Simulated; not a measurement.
Runs of the program on Ag. Symmetry: Fm-3m, No. 225, cubic system. The conventional cell has a = 4.085 Å, b = 4.085 Å, c = 4.085 Å, α = 90.00°, β = 90.00°, γ = 90.00°. Around Ag (site symmetry m-3m) lie 12 Ag at 2.89 Å.

| task | level | potentials or basis | spin | U | fixed moment (μB) | cell | k mesh | cutoff (eV) | smearing | start of the occupations | double counting | hubbard projectors | scf lower state search | scf mixing algorithm | basis error allowed | other keys | gap on the mesh (eV) | pressure (GPa) | moment (μB) | V0 of scaled cells (Å³/atom) | B0 (GPa) |
| --- | --- | --- | --- | --- | --- | --- | --- | --- | --- | --- | --- | --- | --- | --- | --- | --- | --- | --- | --- | --- | --- |
| band structure | BLYP | all-electron LAPW, scalar-relativistic | non-collinear, ferromagnetic start | - | - | cell strained at random at fixed volume | 8 × 8 × 8 | 251 | gaussian 0.1 eV | - | - | - | - | - | 0.001 eV/atom | - | none | 12.9 | 0.00 | - | - |
| elastic constants | r2SCAN+U | all-electron LAPW, scalar-relativistic | off | Ag d U = 7 eV | - | as given | 14 × 14 × 14 | 260 | methfessel-paxton 0.15 eV | auto | amf | ortho-atomic | - | - | 0.001 eV/atom | basis.ecutwfc = 260 | none | (a) | - | - | - |
| band structure | SVWN5 | all-electron PAW datasets made for the crystal | collinear, ferromagnetic start | - | - | cell strained at random at fixed volume | 11 × 11 × 11 | 260 | gaussian 0.01 eV | - | - | - | - | - | - | - | none | -7.6 | 0.00 | - | - |
| equation of state | revPBE+D4+U | all-electron LAPW, relativistic spinors | SOC, no magnetisation | Ag d U = 6.2 eV | - | as given | 8 × 8 × 8 | - | methfessel-paxton 0.025 eV | auto | amf | ortho-atomic | - | - | 0.0005 eV/atom | - | - | - | - | 16.96 | 109 |
| projected density of states | RPBE+U | all-electron LAPW, point nuclei | SOC, no magnetisation | Ag d U = 2 eV | - | as given | 8 × 8 × 8 | 241 | fermi-dirac 0.15 eV | auto | amf | ortho-atomic | - | - | 0.001 eV/atom | - | - | 9.2 | - | - | - |
| single point | LDA+U | all-electron LAPW, relativistic spinors | SOC, no magnetisation | Ag d U = 6 eV | - | as given | 8 × 8 × 8 | 240 | methfessel-paxton 0.01 eV | auto | fll | atomic | - | - | 0.001 eV/atom | - | none | -4.3 | - | - | - |
| band structure | revPBE-LDA | all-electron PAW datasets made for the crystal | collinear, ferromagnetic start | - | 1.0 | cell squeezed | 11 × 11 × 11 | 280 | gaussian 0.1 eV | - | - | - | off | anderson | - | scf.lower_state_search = off; scf.mixing.algorithm = anderson; … | - | 92.6 | - | - | - |
| equation of state | revPBE+D3(BJ) | all-electron LAPW, relativistic spinors | SOC, no magnetisation | - | - | as given | 8 × 8 × 8 | - | fermi-dirac 0.01 eV | - | - | - | - | - | 0.0005 eV/atom | - | - | - | - | 16.60 | (b) |

Q: Estimate the missing entries.

A: (a) 1.5; (b) 117.

Caveats: U is the effective U less J, on atomic orbitals that reach past the spheres (some runs); the U is typed as a test and isn't derived for this compound (some runs); the k mesh is thin for a metal, which can move the energy by tens of meV per atom (some runs); U without spin polarisation on a metal has little footing (some runs); the starting moments weren't kept (some runs); a metal's response needs a denser mesh (some runs); elastic constants of metals need much finer meshes, so these are rough (some runs).

A k mesh can miss the band edges, and rows without SOC leave out spin-orbit coupling on Ag.

A gap of «none» marks a metal or a gap under the smearing width.

Runs at the PBE level aren't shown here.

Time and hardware: 8 timed runs behind this took 24 s to 4.2 min of wall time each (median 1.8 min), on one thread of various Arm Neoverse and Intel Xeon processors. For example: LDA+U single point with spin-orbit coupling, 24 s; revPBE-LDA band structure, 25 s; SVWN5 band structure, 87 s; revPBE+D4+U equation of state with spin-orbit coupling, 2.6 min; BLYP band structure, 2.8 min; revPBE+D3(BJ) equation of state with spin-orbit coupling, 4.2 min. This isn't a like-for-like benchmark. The hosts were shared, so the times are rough. The program was a development build.
